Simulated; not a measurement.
Method: DFT PBE, scalar-relativistic, plane waves, PAW. All cells share a 420 eV cutoff and Γ-centred k meshes spaced at most about 0.3 Å⁻¹ (about 0.25 or finer for metals, 2π included). No spin polarisation in the final relaxations.

These are static total energies at zero pressure. Lower structures may exist.

Question: Order these relaxed structures of Nb3B2 by energy, lowest first, with the energy over the lowest of them.
1.

```
Nb B
1.0
     2.54090   -4.80122    0.00000
     2.54090    4.80122    0.00000
     0.00000    0.00000    5.58021
Nb B
6 4
Direct
  0.50000 0.50000 0.00000
  0.00000 0.00000 0.50000
  0.67352 0.32648 0.41597
  0.17352 0.82648 0.08403
  0.82648 0.17352 0.91597
  0.32648 0.67352 0.58403
  0.39709 0.10291 0.75000
  0.60291 0.89709 0.25000
  0.89709 0.60291 0.75000
  0.10291 0.39709 0.25000
```

2.

```
Nb B
1.0
     6.21594    0.00000    0.00000
     0.00000    6.21594    0.00000
     0.00000    0.00000    3.29973
Nb B
6 4
Direct
  0.00000 0.00000 0.00000
  0.50000 0.50000 0.00000
  0.82170 0.32170 0.50000
  0.67830 0.82170 0.50000
  0.32170 0.17830 0.50000
  0.17830 0.67830 0.50000
  0.60539 0.10539 0.00000
  0.89461 0.60539 0.00000
  0.10539 0.39461 0.00000
  0.39461 0.89461 0.00000
```

3.

```
Nb B
1.0
    -2.11547    2.11547    4.13981
     2.11547   -2.11547    4.13981
     2.11547    2.11547   -4.13981
Nb B
3 2
Direct
  0.00000 0.00000 0.00000
  0.34652 0.34652 0.00000
  0.65348 0.65348 0.00000
  0.50000 0.00000 0.50000
  0.00000 0.50000 0.50000
```

Answer: 2 (0 meV/atom), 1 (345 meV/atom), 3 (855 meV/atom). Forms: 2 P4/mbm; 1 Cmce; 3 I4/mmm. Counting B atoms around Nb (those within 1.25 times the shortest such distance or 1.15 times the sum of covalent radii; a slash parts the counts of unlike sites): cell 2 has Nb 4/6; cell 1 has Nb 4; cell 3 has Nb 4. Cell 2 holds B–B pairs (shortest 1.85 Å) (bonds between like non-metal atoms; other contacts aren't counted).

The P4/mbm cell at 12.7 Å³/atom was relaxed from a Materials Project cell. Cells relaxed within their symmetry can be saddle points. The Cmce cell of Nb3B2 came from shaking the I4/mmm one. Some candidate types were left out of the draw beforehand, so a known form may be missing.

Run times: 3 of the runs behind this (PBE cell relaxation; inputs of 5 to 10 atoms) needed 39 s to 2.1 min of wall time each, on one thread of Intel Xeon 6975P-C (Granite Rapids). Launch command: `dft run input.yaml --threads 1 --pin off --max-ram 2560MiB --backend cpu --events-out ev --progress --plain --runs-dir out`. The hosts were shared with other jobs. The program was a development build.
